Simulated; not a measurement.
**NaTiS2: a single-point run**

Aim: a sound single-point run of NaTiS2. The structure is shown as the input types it.

Program: an electronic-structure code. Level of theory: Kohn-Sham DFT, with the functional, basis and potentials that each input names (as first typed). These are calculated values, not measurements.

1 further run of the same task is left out (it didn't finish).

## Step 1: The structure to begin with

The structure is trigonal, space group R-3m (No. 166). The conventional cell has a = 3.469 Å, b = 3.469 Å, c = 20.580 Å, α = 90.00°, β = 90.00°, γ = 120.00°. Na (site symmetry -3m) has 6 S at 2.98 Å as nearest neighbours. Ti (site symmetry -3m) is surrounded by 6 S at 2.35 Å. S (site symmetry 3m) is surrounded by 3 Ti at 2.35 Å and 3 Na at 2.98 Å.

Structure file:

```cif
data_structure
_symmetry_space_group_name_H-M 'R-3m:H'
_symmetry_Int_Tables_number 166
_cell_length_a 3.4690
_cell_length_b 3.4690
_cell_length_c 20.5800
_cell_angle_alpha 90.000
_cell_angle_beta 90.000
_cell_angle_gamma 120.000
_cell_volume 214.48
loop_
_atom_site_label
_atom_site_type_symbol
_atom_site_symmetry_multiplicity
_atom_site_Wyckoff_symbol
_atom_site_fract_x
_atom_site_fract_y
_atom_site_fract_z
_atom_site_occupancy
Na1 Na 3 b 0.33333 0.66667 0.16667 1
Ti1 Ti 3 a 0.00000 0.00000 0.00000 1
S1 S 6 c 0.00000 0.00000 0.27400 1
```

## Step 2: Input and run

File input.yaml:

```yaml
crystal:
  lattice:
    - [1.7344995398, 1.0014137762, 6.86]
    - [-1.7344995398, 1.0014137762, 6.86]
    - [0.0, -2.0028275524, 6.86]
  atoms:
    - { symbol: Na, position: [0.5, 0.5, 0.5] }
    - { symbol: Ti, position: [0.0, 0.0, 0.0] }
    - { symbol: S, position: [0.274, 0.274, 0.274] }
    - { symbol: S, position: [0.726, 0.726, 0.726] }
kpoints:
  mp_grid: { grid: [11, 11, 11] }
  band_path:
    path:
      - [0.0, 0.0, 0.0]
      - [0.5, 0.5, 0.5]
      - [0.8191268158, 0.1808731842, 0.5]
      - [0.5, -0.1808731842, 0.1808731842]
      - [0.5, 0.0, 0.0]
      - [0.0, 0.0, 0.0]
      - [0.3404365921, -0.3404365921, 0.0]
      - [0.6595634079, 0.0, 0.3404365921]
      - [0.5, 0.0, 0.5]
    npoints: 14
scf:
  occupations: { method: fermi_dirac, width: 0.08 }
  max_iter: 75
hamiltonian:
  xc: pbe
  pseudopotentials: { kind: all_electron, lapw: { basis_error: 0.001 } }
  hubbard: { sites: [{ species: Ti, l: d, u_eff: 20.0 }] }
output:
  forces: true
  stress: true
  eigenvalues: true
  populations: true
```

Launch:

```bash
$ dft run input.yaml --threads 1 --pin off --max-ram 3072MiB --backend cpu --events-out ev --progress --plain --runs-dir out
```

What happens when this is run?

This run ends as converged, with warnings (filled band counts differ across k points). It gives a pressure of 31 GPa and a largest force of 4.7 eV/Å, which is large; a structure far from rest gives such values too, whatever the setting.

Look at the input: hamiltonian.hubbard.sites is [{species: Ti, l: d, u_eff: 20.0}]. A U of this value distorts the shell's occupations and the levels near the Fermi energy.

Run again and compare: delete hamiltonian.hubbard.sites.

Cost: of two timed runs behind this (inputs of 4 atoms), the shorter took 2.2 min of wall time and the longer 4 min, on one thread of Arm Neoverse V1. The hosts were shared with other jobs. The program was a development build.
